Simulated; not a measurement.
²⁵Mg nuclear quadrupole resonance in Li2MgSiO4

Cell: a computed structure from the Materials Project (it need not be an observed phase), atoms as given.

Space group Pna2_1 (No. 33); a = 10.8260, b = 5.0587, c = 6.3653 Å.

| site | Wyckoff | site symmetry | x | y | z |
| --- | --- | --- | --- | --- | --- |
| Li1 | 4a | 1 | 0.3378 | 0.1934 | 0.0031 |
| Li5 | 4a | 1 | 0.0747 | 0.2932 | 0.2567 |
| Mg | 4a | 1 | 0.6659 | 0.8092 | 0.9962 |
| Si | 4a | 1 | 0.0863 | 0.1879 | 0.7523 |
| O17 | 4a | 1 | 0.4425 | 0.2100 | 0.7477 |
| O21 | 4a | 1 | 0.1608 | 0.2941 | 0.5402 |
| O23 | 4a | 1 | 0.8402 | 0.7023 | 0.4596 |
| O25 | 4a | 1 | 0.0913 | 0.8607 | 0.7549 |

One atom of each set is listed.

The numbers come from a DFT calculation (r2SCAN, plane waves and PAW, scalar-relativistic, 500 eV cutoff, Γ-centred 2×4×3 k-points, Fermi–Dirac smearing 0.02 eV).

²⁵Mg: I = 5/2, Q = 199.4 mb (year-2017 value). Static lattice, zero field.

Question: The simulated lines lie at 0.926, 1.63 MHz. What are |C_Q|, η and |V_zz| at Mg?

Answer: For I = 5/2 and η = 0 the lines are 3|C_Q|/20 and twice that; η pulls their ratio below 2. Here |C_Q| = 5.55 MHz, η = 0.33 and |V_zz| = 1.15 × 10²¹ V/m². The calculation gives V_zz positive; the lines don't show the sign. The site has 4 O at 1.94–2.00 Å; also 1 O at 3.08 Å.

At this cell the principal stresses reach 5 GPa in size with r2SCAN, which can matter for small gradients. The largest force is 0.6 eV/Å, so the atoms aren't at the calculated equilibrium and relaxing them would move these values.

The run behind this (32 atoms in its input) took 2.3 min of wall time on one thread of Arm Neoverse V2. The command was `dft run input.yaml --threads 1 --pin off --max-ram 2560MiB --backend cpu --events-out ev --progress --plain --runs-dir out`. The host was shared with other jobs. The program was a development build.
